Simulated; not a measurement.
**Collinear states of Mn3GaC**

Theory: DFT r2SCAN, scalar-relativistic, plane waves, PAW.

```cif
data_structure
_symmetry_space_group_name_H-M 'P 1'
_symmetry_Int_Tables_number 1
_cell_length_a 3.8960
_cell_length_b 3.8960
_cell_length_c 3.8960
_cell_angle_alpha 90.000
_cell_angle_beta 90.000
_cell_angle_gamma 90.000
_cell_volume 59.14
loop_
_atom_site_label
_atom_site_type_symbol
_atom_site_fract_x
_atom_site_fract_y
_atom_site_fract_z
_atom_site_occupancy
Mn1 Mn 0.00000 0.50000 0.50000 1
Mn2 Mn 0.50000 0.00000 0.50000 1
Mn3 Mn 0.50000 0.50000 0.00000 1
Ga1 Ga 0.00000 0.00000 0.00000 1
C1 C 0.50000 0.50000 0.50000 1
```

The plane-wave cutoff is 500 eV. The Γ-centred k-mesh is 10×10×10. The occupation rule is Gaussian smearing, 0.1 eV and the list of starting moments (μB, in atom order) is 4 4 4 0 0. The check for lower electronic states after the SCF is off.

All runs keep this geometry, which isn't relaxed for the lowest state (largest force there 0.000 eV/Å, pressure 8.0 GPa); relaxing each order would shift the differences by some 110 meV/atom, going by the pressures and a bulk modulus of about 150 GPa. A propagation vector, in units of the reciprocal vectors, doubles the cell, which takes an equally dense mesh. r2SCAN tends to overstate moments in metals. Site moments are spin moments in atom-centred spheres that scale with the neighbour distance. The states are those that the runs reached from these starts; a lower one can exist.

Q: Order the starts by the energy of the state that they reach, lowest first.
A. no spin
B. antiferromagnetic, doubled cell, propagation vector (1/2, 1/2, 1/2)
C. ferromagnetic

A: C (0.00 meV/atom), B (21.8 meV/atom), A (488 meV/atom).

```
                                                              start ends energy above lowest (meV/atom) site moments (μB) gap on mesh (eV) P (GPa)
                                                            no spin non-magnetic                             488                    none over 0.05             metal    -22.9
                                                      ferromagnetic ferromagnetic                            0.00  Mn +2.83 (×3), Ga -0.20, C -0.21             metal      8.0
antiferromagnetic, doubled cell, propagation vector (1/2, 1/2, 1/2) antiferromagnetic                            21.8      Mn +2.78 (×3), Mn -2.78 (×3) metal     10.3
```

Cost: 3 runs of about 3.1 core-minutes in all, on Intel Xeon (Skylake/Cascade Lake) (shared hosts).